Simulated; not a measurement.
# SiO2 (P3_221): further runs

The runs below take SiO2 through relaxation of cell and atoms, with PBEsol, PBEsol+D3(BJ), PBEsol+D3(BJ)-ATM, PBEsol+D4.

Everything below comes from runs of the program. Logs are shortened: lines on timing, memory, paths and dates and some standing lists are left out, and cuts for length are marked.

## Step 1: The crystal as given

It takes space group P3_221 (No. 154, trigonal). Conventional cell: a = 4.917 Å, b = 4.917 Å, c = 5.432 Å, α = 90.00°, β = 90.00°, γ = 120.00°. Around Si (site symmetry 2) lie 4 O at 1.61 to 1.62 Å. O (site symmetry 1) has 2 Si at 1.61 to 1.62 Å as nearest neighbours.

The cell comes from a database or a generator and needn't be the stable form of this composition.

## Step 2: Relaxation of cell and atoms, PBEsol

File input.yaml:

```yaml
crystal:
  lattice:
    - [4.9165578074, 0.0, 0.0]
    - [-2.4582789037, 4.2578639604, 0.0]
    - [0.0, 0.0, 5.4316252501]
  atoms:
    - { symbol: Si, position: [0.46879823, 0.0, 0.6666666667] }
    - { symbol: Si, position: [0.53120177, 0.53120177, 0.0] }
    - { symbol: Si, position: [0.0, 0.46879823, 0.3333333333] }
    - { symbol: O, position: [0.73143979, 0.14453836, 0.4521804] }
    - { symbol: O, position: [0.85546164, 0.58690143, 0.1188470667] }
    - { symbol: O, position: [0.41309857, 0.26856021, 0.7855137333] }
    - { symbol: O, position: [0.26856021, 0.41309857, 0.2144862667] }
    - { symbol: O, position: [0.58690143, 0.85546164, 0.8811529333] }
    - { symbol: O, position: [0.14453836, 0.73143979, 0.5478196] }
hamiltonian:
  xc: pbesol
  pseudopotentials: { kind: paw }
kpoints:
  mp_grid: { grid: [6, 6, 5] }
scf:
  occupations: { method: fermi_dirac, width: 0.05 }
output:
  forces: true
  stress: true
  eigenvalues: true
relax:
  f_tol: 0.01
  max_steps: 40
  cell: { stress_tol: 0.05 }
```

Potentials or basis: built-in PAW.

Run with:

```bash
dft run input.yaml --threads 4 --pin off --max-ram 11264MiB --backend cpu --events-out ev --progress --plain --runs-dir out
```

The log of the run:

```text
Warning: RAYON_NUM_THREADS=4 ignored (pool sized by the plan → 4); use --threads N
Engine: dft, x86_64-unknown-linux-gnu
Pseudopotentials: kind: paw
Pseudopotential: Si, paw, valence charge 4, recommended cutoff 420 eV (normal), Si.paw
Pseudopotential: O, paw, valence charge 6, recommended cutoff 420 eV (normal), O.paw
Functional definition: PBEsol
  exchange = pbesol_x
  correlation = pbesol_c
Crystal: 9 atoms, lattice volume = 113.706 Å³
Basis set: ecut = 420 eV, 2209 PW (Γ), exchange–correlation on 72×72×80 points (8 copies of the dense FFT grid, shifted against one another)
Bands: 33, of which v1, the nominal top of the filled ones, is band 24 counted from 1 (23 counted from 0)
Symmetry: 6 space group operations
Space group: P3221 (ITA 154), of the structure as read, at distance tolerance 4.8e-5 Å
k-points: 27 of 180 (time reversal used)
Non-local potential: Si, projectors of the file, l = 0: 2, l = 1: 2, l = 2: 2
Non-local potential: O, projectors of the file, l = 0: 2, l = 1: 2, l = 2: 1
PAW form: soft (Blöchl's): semilocal exchange-correlation on the pseudo side does not see the compensation charge
PAW frozen core: Si, regenerated for the run's functional, and the local potential with it (the file was generated under x = pbe(κ = 0.804, μ = 0.2195149727645171), c = pbe(β = 0.06672455060314922))
PAW frozen core: O, regenerated for the run's functional, and the local potential with it (the file was generated under x = pbe(κ = 0.804, μ = 0.2195149727645171), c = pbe(β = 0.06672455060314922))
PAW one-centre angular grid: Si, 110 points (default); XC on 64 Gauss nodes
PAW one-centre angular grid: O, 110 points (default); XC on 64 Gauss nodes
Initial density: superposition of atomic densities (neutral atoms: chi_scale 0, normalization atom), corrected by the library's trained network
Initial wavefunctions: pseudopotential atomic-orbital guess
Functional: x = pbesol(κ = 0.804, μ = 0.12345679012345678), c = pbesol(β = 0.046)
SCF iter   1: F=—  HF=-5239.862821 eV  |F-HF|=—  |Δ(HF+E_count)|=         —  Δρ=1.21e-2  dr2=1.27e-1  ethr=1.77e-3  ⟨swp⟩=6.9  Hψ=4893  notcnv=0  defer=25
preconditioner: auto → Resta (q_TF=auto, 2.363 Å⁻¹)  ε∞=3.1  [insulator: Δε(μ)=5.715 eV  Ē_g=16.735 eV  σ=0.050 eV  W_gap=1.00  n_scr=22 (ndim 8)  ℏωp=24.1 eV  f_vac=0.112  D(μ)=0.00/eV (n_scr^D=0)  ε∞_Penn≈3.1]
SCF iter   2: F=—  HF=-5239.826708 eV  |F-HF|=—  |Δ(HF+E_count)|=   3.61e-2  Δρ=1.62e-3  dr2=1.13e-3  ethr=2.66e-4  ⟨swp⟩=2.1  Hψ=1733  notcnv=0  defer=70
SCF iter   3: F=—  HF=-5239.827118 eV  |F-HF|=—  |Δ(HF+E_count)|=   4.10e-4  Δρ=7.77e-4  dr2=4.34e-4  ethr=2.35e-6  ⟨swp⟩=2.8  Hψ=1515  notcnv=0  defer=70
SCF iter   4: F=—  HF=-5239.827360 eV  |F-HF|=—  |Δ(HF+E_count)|=   2.42e-4  Δρ=1.75e-4  dr2=3.30e-5  ethr=9.04e-7  ⟨swp⟩=2.8  Hψ=1242  notcnv=0  defer=70
SCF iter   5: F=—  HF=-5239.827384 eV  |F-HF|=—  |Δ(HF+E_count)|=   2.37e-5  Δρ=2.45e-5  dr2=1.08e-6  ethr=6.88e-8  ⟨swp⟩=3.0  Hψ=1701  notcnv=0  defer=70
SCF iter   6: F=-5239.827386 eV  HF=-5239.827386 eV  |F-HF|=5.81e-8  |Δ(HF+E_count)|=   2.45e-6  Δρ=3.76e-6  dr2=1.88e-8  ethr=2.08e-10  ⟨swp⟩=12.1  Hψ=4725  notcnv=0
SCF 1 converged in 6 iterations: F = -5239.827386 eV  dr2 = 1.88e-8
relax step   1: F+E_penalty+E_count = -5239.82738606 eV  Δ(F+E_penalty+E_count) = +0.000e0 eV  max|allowed force component| = 1.524e-1 eV/Å  Δτ_max = 0.0000 Å  P = +2.642 GPa  Ω = 113.706 Å³  (6 SCF iters, dr2 threshold 1.00e-7 eV, accepted)
Crystal: 9 atoms, lattice volume = 114.480 Å³
Initial density: handed on by an earlier stage of this run
Initial wavefunctions: those handed on with the density
iter 1 solved again at ethr=5.49e-6 eV; its pass at ethr=3.10e-3 eV (dr2=2.63e-3 eV) is discarded
SCF iter   1: F=—  HF=-5239.834495 eV  |F-HF|=—  |Δ(HF+E_count)|=         —  Δρ=1.51e-3  dr2=2.21e-3  ethr=5.49e-6  ⟨swp⟩=3.0  Hψ=4223  notcnv=0
preconditioner: auto → Resta (q_TF=auto, 2.360 Å⁻¹)  ε∞=3.1  [insulator: Δε(μ)=5.770 eV  Ē_g=16.754 eV  σ=0.050 eV  W_gap=1.00  n_scr=22 (ndim 8)  ℏωp=24.0 eV  f_vac=0.111  D(μ)=0.00/eV (n_scr^D=0)  ε∞_Penn≈3.1]
SCF iter   2: F=—  HF=-5239.833827 eV  |F-HF|=—  |Δ(HF+E_count)|=   6.68e-4  Δρ=5.06e-4  dr2=2.22e-4  ethr=4.61e-6  ⟨swp⟩=2.0  Hψ=1377  notcnv=0
SCF iter   3: F=—  HF=-5239.833773 eV  |F-HF|=—  |Δ(HF+E_count)|=   5.40e-5  Δρ=2.23e-4  dr2=6.07e-5  ethr=4.63e-7  ⟨swp⟩=1.0  Hψ=891  notcnv=0
[... 45 lines left out ...]
SCF 6 converged in 5 iterations: F = -5239.840850 eV  dr2 = 1.07e-8
relax step   6: F+E_penalty+E_count = -5239.84085004 eV  Δ(F+E_penalty+E_count) = +7.816e-4 eV  max|allowed force component| = 1.366e-3 eV/Å  Δτ_max = 0.0039 Å  P = +0.013 GPa  Ω = 115.366 Å³  energy of the carried Pulay correction = -8.586e-4 eV  (5 SCF iters, dr2 threshold 3.02e-8 eV, accepted)
iter 1 solved again at ethr=1.21e-7 eV; its pass at ethr=3.10e-3 eV (dr2=5.81e-5 eV) is discarded
SCF iter   1: F=—  HF=-5239.841784 eV  |F-HF|=—  |Δ(HF+E_count)|=         —  Δρ=1.78e-5  dr2=5.90e-8  ethr=1.21e-7  ⟨swp⟩=3.4  Hψ=7391  notcnv=0
preconditioner: auto → Resta (q_TF=auto, 2.357 Å⁻¹)  ε∞=3.1  [insulator: Δε(μ)=5.721 eV  Ē_g=16.691 eV  σ=0.050 eV  W_gap=1.00  n_scr=22 (ndim 8)  ℏωp=24.0 eV  f_vac=0.110  D(μ)=0.00/eV (n_scr^D=0)  ε∞_Penn≈3.1]
SCF iter   2: F=—  HF=-5239.841781 eV  |F-HF|=—  |Δ(HF+E_count)|=   3.28e-6  Δρ=8.49e-6  dr2=1.60e-8  ethr=1.23e-10  ⟨swp⟩=3.0  Hψ=1728  notcnv=0
SCF iter   3: F=—  HF=-5239.841781 eV  |F-HF|=—  |Δ(HF+E_count)|=   2.96e-8  Δρ=2.14e-6  dr2=1.79e-9  ethr=3.34e-11  ⟨swp⟩=3.0  Hψ=1604  notcnv=0
SCF iter   4: F=—  HF=-5239.841781 eV  |F-HF|=—  |Δ(HF+E_count)|=   2.31e-9  Δρ=3.37e-7  dr2=1.81e-10  ethr=3.72e-12  ⟨swp⟩=2.0  Hψ=1377  notcnv=0
SCF iter   5: F=-5239.841781 eV  HF=-5239.841781 eV  |F-HF|=0.00e0  |Δ(HF+E_count)|=  2.67e-10  Δρ=1.37e-7  dr2=1.11e-11  ethr=1.00e-12  ⟨swp⟩=5.8  Hψ=3382  notcnv=0
SCF 7 converged in 5 iterations: F = -5239.841781 eV  dr2 = 1.11e-11
relax step   7: F+E_penalty+E_count = -5239.84178054 eV  Δ(F+E_penalty+E_count) = -9.305e-4 eV  max|allowed force component| = 1.363e-3 eV/Å  Δτ_max = 0.0000 Å  P = +0.020 GPa  Ω = 115.366 Å³  stress off target by 2.38e-2 GPa  SCF on the basis re-selected at this cell (its energy is not comparable with the rows above)  (5 SCF iters)
basis re-selected at this cell: Δ(F+E_penalty+E_count) = -9.305e-4 eV, ΔP = +0.007 GPa vs the last step (what re-selecting the basis moved, of the pressure what is left beyond the Pulay correction that the steps carried, after the strain that the cell walked since its last selection, with what the two solves' SCF thresholds leave and, on support functions, any second-order correction that the steps lacked; it is no measure of the basis error at this ecutwfc). This SCF's stress stands 2.38e-2 GPa from its target on what of the cell is left free (relax.cell.stress_tol is 5.00e-2 GPa) and its largest allowed force component is 1.36e-3 eV/Å (relax.f_tol is 1.00e-2 eV/Å): within both
SCF converged after 5 iterations
Free energy (F): -5239.841781 eV
Harris-Foulkes:  -5239.841781 eV  (|F-HF|=0.00e0)
Internal energy: -5239.841781 eV  (E = F + TS)
E sigma→0 (E₀):  -5239.841781 eV
Fermi energy:    5.222139 eV
--- Per-component energies (eV) ---
  E_band       = -215.521530
  E_kinetic    = 1202.287561
  E_local      = -2960.206937  (includes V_loc(G=0)·N_el)
  E_nonlocal   = 362.865543
  E_hartree    = 1057.385602
  E_xc         = -604.454374
  E_vxc        = -705.760041  (∫ρ·V_xc dr)
  E_paw        = -2417.623903  (= ΣΔE_a)
  E_vpaw       = -229.494335  (= ΣTr[D̂ρ^β])
  E_aug_tail   = 0.015587  (compensation charges beyond the density's cutoff)
  E_ewald      = -1880.417269
  E_core_change = 0.306409  (= ΣΔE_core)
  E_smearing   = -0.000000  (= −TS)
  E_closure    = -0.000000  (closes the sum)
  Σ components = -5239.841781   (vs F -5239.841781, Δ=0.00e0)
--- Forces (eV/Å), atoms counted from 1 ---
  atom   1  Si    -0.00136343    -0.00000000     0.00000000
  atom   2  Si     0.00068172     0.00118077     0.00000000
  atom   3  Si     0.00068172    -0.00118077    -0.00000000
  atom   4  O      0.00048244     0.00000301     0.00078930
  atom   5  O     -0.00024383     0.00041630     0.00078930
  atom   6  O     -0.00023861    -0.00041931     0.00078930
  atom   7  O     -0.00024383    -0.00041630    -0.00078930
  atom   8  O      0.00048244    -0.00000301    -0.00078930
  atom   9  O     -0.00023861     0.00041931    -0.00078930
  max |Σ_I F_I| component: 6.94e-17 eV/Å
--- Stress (GPa, compression-positive) ---
        0.023789       0.000000       0.000000
        0.000000       0.023789       0.000000
        0.000000       0.000000       0.012017
  P = ⅓ Tr σ = 0.0199 GPa (0.199 kbar)
--- Band table (eV; the first three rows and the last of 27) ---
  k-point 0: bands = ["-16.9800", "-15.4672", "-15.4672", "-14.8231", "-14.8044", "-14.8044", "-5.9283", "-5.9283", "-3.1013", "-3.0937", "-2.8987", "-2.8987", "-0.6237", "-0.6237", "-0.4074", "-0.1555", "0.8184", "0.8184", "0.8357", "1.2733", "1.2733", "1.5910", "1.9639", "1.9639", "7.9981", "11.3336", "11.3336", "11.7829", "11.7829", "12.9930", "13.6051", "14.2708", "14.6405"]
  k-point 1: bands = ["-16.9026", "-15.9088", "-15.0895", "-14.8228", "-14.8134", "-14.7941", "-6.5958", "-5.1053", "-3.2573", "-3.1491", "-3.1321", "-2.5872", "-0.7162", "-0.4273", "-0.3534", "-0.0263", "0.6226", "0.7422", "0.8090", "0.9023", "1.2472", "1.6900", "2.0075", "2.1531", "8.3926", "11.1898", "11.3466", "11.3865", "12.1300", "13.0073", "13.1782", "14.2915", "14.2962"]
  k-point 2: bands = ["-16.6787", "-16.3333", "-14.8668", "-14.8216", "-14.8189", "-14.7869", "-6.9723", "-4.2877", "-3.6378", "-3.2760", "-3.2564", "-2.3429", "-0.5698", "-0.3227", "-0.3075", "0.1835", "0.3818", "0.4537", "0.5868", "0.7760", "1.0912", "1.9318", "2.1517", "2.1646", "9.3684", "10.5095", "11.1255", "11.4596", "12.1721", "12.6197", "13.4281", "13.8032", "13.8297"]
  k-point 26: bands = ["-16.3985", "-15.8830", "-15.6701", "-14.9046", "-14.8693", "-14.8430", "-5.6230", "-5.1325", "-4.2543", "-2.9238", "-2.6721", "-2.6517", "-0.9614", "-0.5335", "-0.5013", "0.3261", "0.3545", "0.3749", "1.2103", "1.2117", "1.3878", "1.6068", "1.6537", "1.8446", "10.8844", "11.5876", "11.7930", "12.0984", "12.2045", "12.2605", "12.9907", "13.1302", "13.6274"]
--- Relaxed structure (5 steps of the walk, 5 accepted, 2 SCFs on fresh bases) ---
  F+E_penalty+E_count = -5239.84178054 eV   max|allowed force component| = 1.363e-3 eV/Å   (the final SCF, on the basis selected at the relaxed cell)
  cell:  # Å, volume = 115.3657 Å³
    - [4.947961963358665, 0.0, 2.9648655188677115e-18]
    - [-2.4739809816793326, 4.285060757227732, -1.4824327594338561e-18]
    - [3.275470165562237e-18, -3.7453049993044364e-34, 5.441185356916936]
  atoms:
    - { symbol: Si, position: [0.47037100693287387, -2.8292803427866816e-21, 0.6666666666666666] }
    - { symbol: Si, position: [0.5296289930671263, 0.5296289930671264, -7.985408240014815e-20] }
    - { symbol: Si, position: [-1.1124296369568722e-16, 0.47037100693287365, 0.3333333333333333] }
    - { symbol: O, position: [0.7330586487545157, 0.14560052433596832, 0.45218770260478897] }
    - { symbol: O, position: [0.8543994756640316, 0.5874581244185472, 0.1188543692714557] }
    - { symbol: O, position: [0.4125418755814527, 0.2669413512454845, 0.7855210359381224] }
    - { symbol: O, position: [0.26694135124548446, 0.4125418755814528, 0.21447896406187753] }
    - { symbol: O, position: [0.5874581244185472, 0.8543994756640316, 0.8811456307285439] }
    - { symbol: O, position: [0.14560052433596835, 0.7330586487545158, 0.5478122973952109] }
```

Run time: 25 s. Hardware: 4 threads of AMD EPYC 7R43 (Zen 3), shared host; peak memory 0.46 GiB.

What came out:

| Property | Result |
| --- | --- |
| Free energy | -5239.8418 eV |
| Relaxed volume | 12.82 Å³/atom |
| Relaxed cell | a = 4.948 Å, b = 4.948 Å, c = 5.441 Å, α = 90.00°, β = 90.00°, γ = 120.00° |
| Space group after relaxing (to 0.05 Å) | P3_221 (No. 154) |
| Energy gained by relaxing | 1.6 meV/atom |
| Ionic steps | 7 |
| Pressure after relaxing | 0.0 GPa |
| Band gap on the k mesh | 5.72 eV, indirect (least direct gap 6.03 eV) |

Step by step:
```tsv
step	energy change (eV)	largest force (eV/Å)	volume (Å³)
1	0.0000	0.1797	113.71
2	-0.0064	0.1059	114.48
3	-0.0070	0.0280	115.32
4	-0.0079	0.0032	115.15
5	-0.0142	0.0030	115.15
6	-0.0135	0.0014	115.37
7	-0.0144	0.0014	115.37
```

Final structure:
```
CELL_PARAMETERS angstrom
4.94796 0.00000 0.00000
-2.47398 4.28506 0.00000
0.00000 0.00000 5.44119
ATOMIC_POSITIONS crystal
Si 0.47037 0.00000 0.66667
Si 0.52963 0.52963 0.00000
Si 0.00000 0.47037 0.33333
O 0.73306 0.14560 0.45219
O 0.85440 0.58746 0.11885
O 0.41254 0.26694 0.78552
O 0.26694 0.41254 0.21448
O 0.58746 0.85440 0.88115
O 0.14560 0.73306 0.54781
```

Levels at points of the mesh, in eV from the valence-band top:
```
            k point  band 21  band 22  band 23  band 24  band 25  band 26  band 27  band 28
 (0.00, 0.00, 0.00)    -1.00    -0.69    -0.31    -0.31     5.72     9.06     9.06     9.51
(0.00, -0.50, 0.00)    -1.02    -0.76    -0.27    -0.04     7.95     8.72     9.41     9.44
```

Caveat: odd divisions of the mesh miss points on the zone boundary, where band edges often lie, so the gap on the mesh can be too wide; the plane-wave basis is chosen anew once the cell has moved, so the energies of steps on either side of that aren't comparable; the pressure holds a Pulay correction of +0.6 GPa for the finite cutoff; the PAW data sets come from PBE, with cores solved anew for the run's functional, which leaves a small shift of forces and pressure. A k mesh can miss the band edges.

## Step 3: Relaxation of cell and atoms, PBEsol+D3(BJ)

Changes to input.yaml since step 2:

```diff
@@ -18,2 +18,3 @@
   pseudopotentials: { kind: paw }
+  dispersion: d3bj
 kpoints:
@@ -26,2 +27,6 @@
   eigenvalues: true
+  write_density: true
+  write_potential: true
+  elf: true
+  volumetric_format: npy
 relax:
```

Potentials or basis: built-in PAW.

Run with:

```bash
dft run input.yaml --threads 4 --pin off --max-ram 11264MiB --backend cpu --events-out ev --progress --plain --runs-dir out
```

Run time: 35 s. Hardware: 4 threads of AMD EPYC 7R43 (Zen 3), shared host; peak memory 0.49 GiB.

It converged, with:

```yaml
Free_energy: -5240.8621 eV
Relaxed_volume: 12.31 Å³/atom
Relaxed_cell: a = 4.875 Å, b = 4.875 Å, c = 5.383 Å, α = 90.00°, β = 90.00°, γ = 120.00°
Space_group_after_relaxing_to_0.05_Å: P3_221 (No. 154)
Energy_gained_by_relaxing: 2.3 meV/atom
Ionic_steps: 9
Pressure_after_relaxing: 0.0 GPa
Band_gap_on_the_k_mesh: 5.82 eV, indirect (least direct gap 6.10 eV)
```

Step by step:
```csv
step,energy change (eV),largest force (eV/Å),volume (Å³)
1,0.0000,0.1798,113.71
2,-0.0031,0.1387,113.84
3,-0.0111,0.0337,113.63
4,-0.0179,0.0305,112.87
5,-0.0286,0.0046,111.28
6,-0.0291,0.0001,111.16
7,-0.0199,0.0003,111.16
8,-0.0217,0.0013,110.78
9,-0.0205,0.0013,110.78
```

Final structure:
```
Si O
1.0
     4.87465    0.00000    0.00000
    -2.43732    4.22157    0.00000
     0.00000    0.00000    5.38325
Si O
3 6
Direct
  0.46388 0.00000 0.66667
  0.53612 0.53612 0.00000
  0.00000 0.46388 0.33333
  0.72215 0.13141 0.44345
  0.86859 0.59073 0.11012
  0.40927 0.27785 0.77678
  0.27785 0.40927 0.22322
  0.59073 0.86859 0.88988
  0.13141 0.72215 0.55655
```

Levels at points of the mesh, in eV from the valence-band top:
| k point | band 20 | band 21 | band 22 | band 23 | band 24 | band 25 | band 26 | band 27 | band 28 | band 29 |
| --- | --- | --- | --- | --- | --- | --- | --- | --- | --- | --- |
| (0.00, 0.00, 0.00) | -1.05 | -1.05 | -0.89 | -0.27 | -0.27 | 5.82 | 9.12 | 9.12 | 9.81 | 9.81 |
| (0.00, -0.50, 0.00) | -1.08 | -0.98 | -0.70 | -0.28 | -0.05 | 8.14 | 8.89 | 9.43 | 9.46 | 10.56 |

Caveat: odd divisions of the mesh miss points on the zone boundary, where band edges often lie, so the gap on the mesh can be too wide; the plane-wave basis is chosen anew once the cell has moved, so the energies of steps on either side of that aren't comparable; the pressure holds a Pulay correction of +0.7 GPa for the finite cutoff; the PAW data sets come from PBE, with cores solved anew for the run's functional, which leaves a small shift of forces and pressure. A hybrid or GW would open this gap; PBEsol tends to underestimate it.

[end of part 1 of 2]
